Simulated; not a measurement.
## Equilibrium volume of Tc by functional

```cif
data_structure
_symmetry_space_group_name_H-M 'P6_3/mmc'
_symmetry_Int_Tables_number 194
_cell_length_a 2.7400
_cell_length_b 2.7400
_cell_length_c 4.3980
_cell_angle_alpha 90.000
_cell_angle_beta 90.000
_cell_angle_gamma 120.000
_cell_volume 28.59
loop_
_atom_site_label
_atom_site_type_symbol
_atom_site_symmetry_multiplicity
_atom_site_Wyckoff_symbol
_atom_site_fract_x
_atom_site_fract_y
_atom_site_fract_z
_atom_site_occupancy
Tc1 Tc 2 c 0.33333 0.66667 0.25000 1
```

The runs use the primitive cell with vectors (2.740, 0.000, 0.000), (-1.370, 2.373, 0.000), (0.000, 0.000, 4.398) Å, to which the k mesh refers.

The cell is COD entry 1541062, as deposited and not checked against the literature; nothing was relaxed.

All-electron LAPW, scalar-relativistic.

Settings: a Γ-centred 17×17×9 k mesh, Fermi–Dirac smearing of 0.08 eV, basis error target 1 meV/atom, no spin polarisation.

With PBE, a Birch–Murnaghan fit over five volumes gives V0 = 14.44 Å³/atom, B0 = 298.8 GPa and B0′ = 4.48. At the listed cell (14.30 Å³/atom) the functionals give these pressures:

| functional | P (GPa) |
| --- | --- |
| PBE | 3.11 |
| LDA | -11.68 |
| PBEsol | -6.36 |
| r²SCAN | -1.92 |

Taking the stiffness at this cell, B = B0 + B0′P = 312.7 GPa, to hold for all functionals, estimate each one's zero-pressure volume for this shape.

Murnaghan's form from the cell, V0 = V (1 − B0′P/B)^(−1/B0′), gives LDA 13.81, PBEsol 14.02, r²SCAN 14.21 Å³/atom, against 14.44 for PBE; in length, LDA -1.5 %, PBEsol -1.0 %, r²SCAN -0.5 % from PBE. Each functional's own stiffness differs, by 20 to 30 % at times, and the shifts of volume are uncertain by as much.

A second LDA run at V/V(cell) = 1.04 gives -22.0 GPa. Use both LDA points to improve its estimate.

The mean modulus over that step is −ΔP/Δln V = 264 GPa. A Murnaghan curve with the same B0′ through both points has B0 = 340 GPa and V0 = 13.77 Å³/atom, which replaces the first estimate of 13.81.

A second r²SCAN run at V/V(cell) = 0.96 gives 11.98 GPa. Use both r²SCAN points to improve its estimate.

The mean modulus over that step is −ΔP/Δln V = 341 GPa. A Murnaghan curve with the same B0′ through both points has B0 = 319 GPa and V0 = 14.21 Å³/atom, which confirms the first estimate of 14.21.

Timing: 10 timed runs behind this (inputs of 2 atoms) needed 27 to 67 s of wall time each (median 44 s), on one thread of Arm Neoverse V1 or Arm Neoverse V2. Launch command: `dft run input.yaml --threads 1 --pin off --max-ram 2048MiB --backend cpu --events-out ev --progress --plain --runs-dir out`. The hosts were shared with other jobs. The program was a development build.
